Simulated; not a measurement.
**Lattice dynamics at Γ of Rb2HgO2 (I4/mmm)**

Perturbation theory with PBEsol in a PAW code on the PBEsol cell, ground state and force constants on an 8×8×8 mesh. Spin-unpolarised throughout; all numbers are computed.

The symmetry is I4/mmm (No. 139, tetragonal); a = 4.119 Å, c = 14.122 Å in the conventional setting, 23.95 Å³ an atom. Rb has 5 O at 2.74–2.94 Å; Hg has 2 O at 1.96 Å; O has 1 Hg at 1.96 Å and 5 Rb at 2.74–2.94 Å.

```
Rb Hg O
1.0
    -2.05929    2.05929    7.06100
     2.05929   -2.05929    7.06100
     2.05929    2.05929   -7.06100
Rb Hg O
2 1 2
Direct
  0.33309 0.33309 0.00000
  0.66691 0.66691 0.00000
  0.00000 0.00000 0.00000
  0.13881 0.13881 0.00000
  0.86119 0.86119 0.00000
```

Optical modes without the longitudinal term:
```json
{"ω (cm⁻¹)": "60", "degeneracy": "2", "IR intensity, summed over the level ((D/Å)²/amu)": "0.00"}
{"ω (cm⁻¹)": "73", "degeneracy": "2", "IR intensity, summed over the level ((D/Å)²/amu)": "1.40"}
{"ω (cm⁻¹)": "99", "degeneracy": "1", "IR intensity, summed over the level ((D/Å)²/amu)": "0.00"}
{"ω (cm⁻¹)": "103", "degeneracy": "1", "IR intensity, summed over the level ((D/Å)²/amu)": "1.58"}
{"ω (cm⁻¹)": "132", "degeneracy": "2", "IR intensity, summed over the level ((D/Å)²/amu)": "0.00"}
{"ω (cm⁻¹)": "213", "degeneracy": "2", "IR intensity, summed over the level ((D/Å)²/amu)": "8.67"}
{"ω (cm⁻¹)": "613", "degeneracy": "1", "IR intensity, summed over the level ((D/Å)²/amu)": "18.73"}
{"ω (cm⁻¹)": "614", "degeneracy": "1", "IR intensity, summed over the level ((D/Å)²/amu)": "0.00"}
```

The zone-centre optical frequencies run from 60 to 614 cm⁻¹, none imaginary (the rest of the zone wasn't tested). With the long-range field the highest mode reaches 684 cm⁻¹. Of the real levels 4 are infrared active, the strongest at 613 cm⁻¹.

ε∞: 2.87 along x and y, 3.69 along z. With the ions relaxed, ε⁰ is 6.9 along x and y, 7.2 along z. Born charges, averaged over directions: Rb +1.26, Hg +0.78, O -1.65 e. The program notes that the ground state's band table doesn't vouch for all the bands that the response reads.

For comparison, on the r2SCAN cell the mean ε∞ is 2.95 with r2SCAN (ground state on 8×8×8; least gap 2.60 eV), 3.08 with PBE (ground state on 8×8×8; least gap 2.24 eV).

Spin-orbit coupling is left out; in compounds of Pb, Bi, Tl or Hg it can lower a gap by up to about 1 eV, split its edges or invert the bands.
